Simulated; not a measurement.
## What a change of settings does to a run on LiHg

The cell comes from COD entry 9008816, which wasn't checked; take it as a given geometry.

First run: DFT, r2SCAN, PAW with the program's default frozen-core files, scalar-relativistic.

Command: `dft run input.yaml --threads 1 --pin off --max-ram 2048MiB --backend cpu --events-out ev --progress --plain --runs-dir out` The run took 22 s on 1 thread of Arm Neoverse N1, with other jobs on the host.

```yaml
crystal:
  lattice:
    - [3.287, 0.0, 0.0]
    - [0.0, 3.287, 0.0]
    - [0.0, 0.0, 3.287]
  atoms:
    - { symbol: Li, position: [0.0, 0.0, 0.0] }
    - { symbol: Hg, position: [0.5, 0.5, 0.5] }
kpoints:
  mp_grid: { grid: [10, 10, 10] }
scf:
  occupations: { method: fermi_dirac, width: 0.05 }
hamiltonian:
  xc: r2scan
  pseudopotentials: { kind: paw }
output:
  forces: true
  stress: true
  efg: { contact_densities: true }
  write_density: true
  write_potential: true
  elf: true
  volumetric_format: npy
relax:
  f_tol: 0.005
  max_steps: 80
  cell: {}
```

Result: converged; relaxed volume 17.794 Å³/atom; 15 SCF iterations in all.

No spin–orbit coupling, which matters for the heavy atoms here.

A second input differs as follows:

```diff
@@ -1,7 +1,7 @@
 crystal:
   lattice:
-    - [3.287, 0.0, 0.0]
-    - [0.0, 3.287, 0.0]
-    - [0.0, 0.0, 3.287]
+    - [2.6296, 0.0, 0.0]
+    - [0.0, 2.6296, 0.0]
+    - [0.0, 0.0, 2.6296]
   atoms:
     - { symbol: Li, position: [0.0, 0.0, 0.0] }
@@ -11,4 +11,5 @@
 scf:
   occupations: { method: fermi_dirac, width: 0.05 }
+  max_iter: 80
 hamiltonian:
   xc: r2scan
@@ -18,8 +19,4 @@
   stress: true
   efg: { contact_densities: true }
-  write_density: true
-  write_potential: true
-  elf: true
-  volumetric_format: npy
 relax:
   f_tol: 0.005
```

Problem. Does the change harm the result?

Solution. Not here: the run converged; energy at zero smearing 0.0 meV/atom from the first run; relaxed volume 17.787 Å³/atom; 82 SCF iterations in all, so the odd setting did no harm in this case.
